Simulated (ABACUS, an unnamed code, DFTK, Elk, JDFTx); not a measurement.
**Equation of state of YN under PBE**

The structure is cubic, space group Fm-3m (No. 225). Conventional cell: a = 4.877 Å, b = 4.877 Å, c = 4.877 Å, α = 90.00°, β = 90.00°, γ = 90.00°. Y (site symmetry m-3m) has 6 N at 2.44 Å as nearest neighbours. Around N (site symmetry m-3m) lie 6 Y at 2.44 Å.

The cell was scaled at fixed shape and fractions and run with JDFTx, PseudoDojo-SR-PBE-0.5-standard, cutoff 1143 eV; PBE, k mesh 9 × 9 × 9 on the cell of 2 atoms, fermi-dirac occupations of 0.05 eV, no spin polarisation, no spin-orbit coupling. Energies are those that the program minimises, any entropy of the smearing included.

| V (Å³/atom) | energy over the lowest row (meV/atom) |
| --- | --- |
| 13.6300 | 49.28 |
| 13.9200 | 26.24 |
| 14.2100 | ? |
| 14.5000 | 2.31 |
| 14.7900 | 0.00 |
| 15.0800 | 3.29 |
| 15.3700 | 11.65 |

Q: Fit the third-order Birch-Murnaghan form, give V0, B0 and B′, and predict the energy left open.

A: With y = (V0/V)^(2/3), E = E0 + (9 V0 B0/16) [(y - 1)³ B′ + (y - 1)² (6 - 4y)]. Least squares through the rows shown give V0 = 14.7598 Å³/atom, E0 = -0.03 meV, B0 = 159.2 GPa (1 eV/Å³ = 160.218 GPa) and B′ = 4.20, with a largest miss of 0.01 meV. At V = 14.2100 the form with these constants gives 10.84 meV; the run gave 10.83 meV an atom. Other set-ups at this level, from all their volumes (Å³/atom, GPa): ABACUS, PseudoDojo NC SR 0.4.1 PBE standard, plane waves: V0 14.756, B0 159.3; the unnamed code, unnamed-code PAW (earlier soft set): V0 14.763, B0 159.2; DFTK, PseudoDojo SR PBE 0.4.1 standard (PBE): V0 14.759, B0 159.2; Elk, all-electron APW+lo, large basis: V0 14.762, B0 159.

The energy curve of rock-salt YN is smooth and slightly anharmonic, rising faster on compression than on expansion as short-range repulsion between the ion cores and filled shells takes over. The considerable stiffness fits a strongly polar bond: yttrium formally gives up its three valence electrons to fill the N 2p shell, and mixing of these states with the empty Y 4d orbitals adds covalency to the electrostatic attraction.

The listed cell corresponds to the 14.5000 Å³/atom row and is therefore slightly compressed relative to the PBE minimum. The open point lies inside the sampled range, so its close prediction supports the fit as an interpolation but hardly tests it under strong compression. The close agreement with the all-electron result suggests that the pseudopotential contributes little error to the volume or bulk modulus. It doesn't measure the error of PBE itself, which all these set-ups share. Nor does a uniform volume scan establish stability against shear or against other crystal structures.

Wall times with 2 atoms in the input, where recorded: PBE equation of state in the unnamed code, 7.6 s on one thread. The hosts were shared, and the unnamed code was a development build.
